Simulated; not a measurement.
NbIr under changes of volume

One of the cells (15.684 Å³/atom); the others are scaled copies at fixed shape and fractional positions:

```
Ir Nb
1.0
     2.85035    0.00000    0.00000
     0.00000    2.85035    0.00000
     0.00000    0.00000    3.86100
Ir Nb
1 1
Cartesian
  0.0000 0.0000 0.0000
  1.4252 1.4252 1.9305
```

| Quantity | Value |
| --- | --- |
| Program | unnamed code |
| Functional | PBE0 |
| Potentials or basis | built-in PAW |
| Cutoff | 420 eV (not typed: the program's choice for these potentials) |
| k mesh | 6 × 6 × 4 |
| Occupations | fermi-dirac, width 0.05 eV |
| Spin | no spin polarisation |

```csv
volume (Å³/atom),energy over the lowest point (meV/atom),pressure (GPa)
14.743,58.16,20.9
15.057,24.96,13.2
15.371,?,?
15.684,0.00,0.1
15.998,5.44,-5.5
16.312,21.18,-10.5
16.625,46.14,-14.9
```

What does the run at 15.371 Å³/atom give?

Energy over the lowest point 6.05 meV/atom; pressure 6.3 GPa.

Worked out: A Birch-Murnaghan fit of order 3 (a polynomial in V^(-2/3)) to the other rows has its minimum at 15.69 Å³/atom with B0 = V·E''(V) = 293 GPa and B' = 4.4 at fixed shape and positions, which overstates the stiffness. It gives 6.07 meV/atom at 15.371 Å³/atom, against the run's 6.05, and -dE/dV = 6.2 GPa, against 6.3.

Energies are extrapolated to zero smearing.

Caveats: all runs use coarse meshes; the PAW data sets come from PBE, with cores solved anew for the run's functional, which leaves a small shift of forces and pressure; the thresholds are loose for stress.

Cost: 7 timed runs behind this (PBE0 single point; inputs of 2 atoms) needed 16 to 20 s of wall time each (median 18 s), on 2 threads of Arm Neoverse V2. Launch command: `dft run input.yaml --threads 2 --pin off --max-ram 5632MiB --backend cpu --events-out ev --progress --plain --runs-dir out`. The hosts were shared, so the times are rough. The program was a development build.
